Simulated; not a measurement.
## Zn2Te3O8 — ¹⁷O NMR of the central transition

Cell: a computed structure from the Materials Project (it need not be an observed phase).

```xyz
26
Lattice="6.3176 -2.5959 0.0000 6.3176 2.5959 0.0000 -1.9664 0.0000 11.6323" Properties=species:S:1:pos:R:3 pbc="T T T"
Zn    8.4620    1.1412    7.6469
Zn    1.2236    1.1412    9.8016
Zn    2.2068   -1.1412    3.9854
Zn    9.4451   -1.1412    1.8307
Te    5.8260   -1.8830    2.9081
Te    4.8428    1.8830    8.7242
Te    2.7369   -1.5371   11.0203
Te    6.9486   -1.5371    6.4282
Te    7.9318    1.5371    0.6120
Te    3.7201    1.5371    5.2042
O     8.3784   -0.1017    5.3778
O     3.2736   -0.1017    0.4384
O     2.2904    0.1017    6.2545
O     7.3952    0.1017   11.1940
O     3.2258    0.5838    3.6527
O     8.4262    0.5838    2.1635
O     7.4430   -0.5838    7.9796
O     2.2426   -0.5838    9.4689
O    10.4976    0.5413    4.1798
O     1.1543    0.5413    1.6364
O     4.0168   -2.1432    7.5047
O     5.6687   -2.1432    9.9438
O     6.6519    2.1432    4.1277
O     5.0000    2.1432    1.6885
O     9.5144   -0.5413    9.9960
O     0.1711   -0.5413    7.4525
```

Sites (sets of like atoms) are named by element and the number of their first atom in this list.

The numbers come from a DFT calculation (r2SCAN, plane waves and PAW, scalar-relativistic, 500 eV cutoff, Γ-centred 4×4×2 k-points, Fermi–Dirac smearing 0.02 eV).

¹⁷O has I = 5/2 and Q = -25.58 mb (Pyykkö 2018); at 21.1 T its Larmor frequency is ν₀ = 121.8 MHz. Only the quadrupole interaction is simulated: positions count from each site's isotropic chemical shift, and J coupling is left out, as are shift anisotropy and dipolar coupling, which fast spinning averages.

Task: Simulate the second-order pattern (fast magic-angle spinning, Gaussian broadening 0.1 kHz) of site O21 (1 Te at 1.88 Å, 1 Zn at 2.00 Å, angle 125°).

Result: The calculation gives C_Q = -7.22 MHz and η = 0.05, so ν_Q = 1.08 MHz and the centre of gravity lies at -21.1 ppm (-2.57 kHz).

offset (kHz), height and a bar:
```
   -6.701          0 
   -6.541          0 
   -6.381          4 #
   -6.221          5 #
   -6.061          5 #
   -5.901          5 #
   -5.741          5 #
   -5.582          5 ##
   -5.422          5 ##
   -5.262          5 ##
   -5.102          6 ##
   -4.942          6 ##
   -4.782          6 ##
   -4.622          6 ##
   -4.462          6 ##
   -4.302          6 ##
   -4.142         21 ######
   -3.982         82 #########################
   -3.822         69 #####################
   -3.662         50 ###############
   -3.502         43 #############
   -3.342         40 ############
   -3.182         37 ###########
   -3.022         36 ###########
   -2.862         35 ###########
   -2.702         35 ##########
   -2.542         35 ##########
   -2.382         35 ###########
   -2.222         36 ###########
   -2.062         37 ###########
   -1.902         39 ############
   -1.742         41 ############
   -1.582         45 ##############
   -1.422         51 ###############
   -1.262         61 ##################
   -1.102         92 ###########################
   -0.942        100 ##############################
   -0.782         22 ######
   -0.622          0 
   -0.462          0
```

At O21 V_zz points along the shorter of its two bonds, to Te (within 4°).

Without spin–orbit coupling the gradients at and beside Te can be off by some per cent, at some sites by more.

The run behind this (26 atoms in its input) took 2.5 min (wall time) on one thread of Arm Neoverse V2. Launch command: `dft run input.yaml --threads 1 --pin off --max-ram 3072MiB --backend cpu --events-out ev --progress --plain --runs-dir out`. The host was shared with other jobs. The program was a development build.
